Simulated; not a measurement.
# Notes on Ba₃BPO₃

```
O B Ba P
1.0
     2.74440    4.75344    0.00000
    -2.74440    4.75344    0.00000
     0.00000    0.00000   13.47361
O B Ba P
6 2 6 2
Direct
  0.51980 0.51980 0.25000
  0.48020 0.03960 0.75000
  0.96040 0.51980 0.25000
  0.48020 0.48020 0.75000
  0.51980 0.96040 0.25000
  0.03960 0.48020 0.75000
  0.33330 0.33340 0.75000
  0.66660 0.66670 0.25000
  0.33330 0.33340 0.09766
  0.66660 0.66670 0.59766
  0.33330 0.33340 0.40234
  0.66670 0.66670 0.90234
  0.00000 0.00000 0.25000
  0.00000 0.00000 0.75000
  0.00000 0.00000 0.00000
  0.00000 0.00000 0.50000
```

Method: r2SCAN, no spin polarisation; PAW, plane waves to 500 eV, 6×6×2 Γ-centred mesh, gaussian occupations (width 0.1046 eV), atoms fixed.

(1) What is the formation energy?

(2) What is the band gap?

(3) Which element gives electrons and which takes them?

(4) Which atom feels the largest force, and which way?

(5) Is the cell too large or too small?

Origin: a database entry at a rescaled volume.

Answers

(1) -2.50 eV an atom against the elements' usual phases (free molecules for gases, crystals otherwise, with no correction for O₂ or N₂), so it is bound against them; other compounds may still compete. Relaxing would lower it.

(2) The gap is 1.70 eV, indirect (the least direct gap found is 2.01 eV).

(3) Bader charges in e: Ba +1.47, B +2.39, P -1.97, O -1.60. In the mean B gives up most and P takes most.

(4) The largest is on O1 (and as large on other atoms): 0.52 eV/Å, components (0.00, 0.52, 0.00). It makes 0° with the line to a nearest neighbour, B8 at 1.40 Å, pointing towards it.

(5) The pressure is 0.5 GPa (compression positive), so with the atoms held at these fractions the cell would first expand.

The run behind this (16 atoms in its input) took 2.6 min (wall time) on one thread (processor not recorded). The program was a development build.
